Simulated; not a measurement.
Starting structure, 1 H2O a cell, upright, over a bridge N-Nb site (NbN, Fm-3m (No. 225), (1 0 0) face):

```yaml
crystal:
  lattice:
    - [6.20116, 0.00000, 0.00000]
    - [0.00000, 6.20116, 0.00000]
    - [0.00000, 0.00000, 23.95098]
  atoms:
    - { symbol: Nb, position: [0.50000, 0.50000, 0.33402] }
    - { symbol: Nb, position: [0.50000, 0.00000, 0.33402] }
    - { symbol: Nb, position: [0.00000, 0.50000, 0.33402] }
    - { symbol: Nb, position: [0.00000, 0.00000, 0.33402] }
    - { symbol: N, position: [0.25000, 0.25000, 0.33402] }
    - { symbol: N, position: [0.25000, 0.75000, 0.33402] }
    - { symbol: N, position: [0.75000, 0.25000, 0.33402] }
    - { symbol: N, position: [0.75000, 0.75000, 0.33402] }
    - { symbol: Nb, position: [0.75000, 0.75000, 0.42708] }
    - { symbol: Nb, position: [0.75000, 0.25000, 0.42708] }
    - { symbol: Nb, position: [0.25000, 0.75000, 0.42708] }
    - { symbol: Nb, position: [0.25000, 0.25000, 0.42708] }
    - { symbol: N, position: [0.50000, 0.50000, 0.42399] }
    - { symbol: N, position: [0.50000, 0.00000, 0.42399] }
    - { symbol: N, position: [0.00000, 0.50000, 0.42399] }
    - { symbol: N, position: [0.00000, 0.00000, 0.42399] }
    - { symbol: Nb, position: [0.00000, 0.00000, 0.51273] }
    - { symbol: Nb, position: [0.00000, 0.50000, 0.51273] }
    - { symbol: Nb, position: [0.50000, 0.00000, 0.51273] }
    - { symbol: Nb, position: [0.50000, 0.50000, 0.51273] }
    - { symbol: N, position: [0.75000, 0.75000, 0.52494] }
    - { symbol: N, position: [0.75000, 0.25000, 0.52494] }
    - { symbol: N, position: [0.25000, 0.75000, 0.52494] }
    - { symbol: N, position: [0.25000, 0.25000, 0.52494] }
    - { symbol: O, position: [0.03413, 0.58898, 0.65492] }
    - { symbol: H, position: [0.12500, 0.62500, 0.62223] }
    - { symbol: H, position: [0.12500, 0.62500, 0.68761] }
```

Level of theory: DFT PBE+D3(BJ), scalar-relativistic, plane waves, PAW. Settings: cutoff 420 eV, Γ-centred mesh 3×3×1 on the computed 27-atom cell, Gaussian smearing of 0.10 eV; no spin polarisation. A dipole correction removes the field between periodic images along c.

Atoms 1, 2, 3, 4, 5, 6, 7, 8 (counted from 1) are held. The cell is fixed. Force threshold 0.04 eV/Å.

| step | E − E_final (eV) | largest force (eV/Å) |
| --- | --- | --- |
| 1 | 0.989 | 0.791 |
| 2 | 0.940 | 0.792 |
| 3 | 0.906 | 1.214 |
| 4 | 0.852 | 1.277 |
| 5 | 0.788 | 0.897 |
| 6 | 0.724 | 0.468 |
| 7 | 0.660 | 0.285 |
| 8 | 0.596 | 0.260 |
| 9 | 0.531 | 0.295 |
| 10 | 0.435 | 0.343 |
| 11 | 0.360 | 0.443 |
| 12 | 0.356 | 0.564 |
| 13 | 0.297 | 0.210 |
| 14 | 0.239 | 0.316 |
| 15 | 0.375 | 1.193 |
| 16 | 0.154 | 0.229 |
| 17 | 0.113 | 0.471 |
| 18 | 0.075 | 0.327 |
| 19 | 0.043 | 0.316 |
| 20 | 0.040 | 0.235 |
| 21 | 0.022 | 0.165 |
| 22 | 0.020 | 0.121 |
| 23 | 0.018 | 0.056 |
| 24 | 0.017 | 0.049 |
| 25 | 0.014 | 0.056 |
| 26 | 0.268 | 1.327 |
| 27 | 0.023 | 0.262 |
| 28 | 0.004 | 0.090 |
| 29 | 0.074 | 0.568 |
| 30 | 0.001 | 0.086 |

Q: What is the final structure?

A:
```
CELL_PARAMETERS angstrom
6.20116 0.00000 0.00000
0.00000 6.20116 0.00000
0.00000 0.00000 23.95098
ATOMIC_POSITIONS crystal
Nb 0.50000 0.50000 0.33402
Nb 0.50000 0.00000 0.33402
Nb 0.00000 0.50000 0.33402
Nb 0.00000 0.00000 0.33402
N 0.25000 0.25000 0.33402
N 0.25000 0.75000 0.33402
N 0.75000 0.25000 0.33402
N 0.75000 0.75000 0.33402
Nb 0.77904 0.74776 0.42263
Nb 0.72244 0.24983 0.42232
Nb 0.22596 0.74856 0.42698
Nb 0.27335 0.24899 0.42669
N 0.49971 0.52827 0.42292
N 0.50142 0.96988 0.42317
N 0.00137 0.46967 0.42168
N 0.99879 0.02771 0.42303
Nb 0.01248 0.99486 0.50978
Nb 0.00766 0.50694 0.51104
Nb 0.49224 0.00752 0.50990
Nb 0.49114 0.49226 0.50981
N 0.75244 0.75166 0.51735
N 0.74772 0.24939 0.51769
N 0.25912 0.75128 0.52592
N 0.24678 0.24831 0.52709
O 0.02542 0.50178 0.60926
H 0.12449 0.62343 0.61438
H 0.11979 0.37415 0.61023
```

The end is the local minimum or symmetric point that this start leads to. The slab is only 4.4 Å thick, so the energy isn't converged with thickness.

Spin polarisation was left out, and a magnetic state may lie lower.

Cost: 1 run of about 39 core-minutes, on Intel Xeon Platinum 8223CL (Skylake/Cascade Lake) (shared hosts).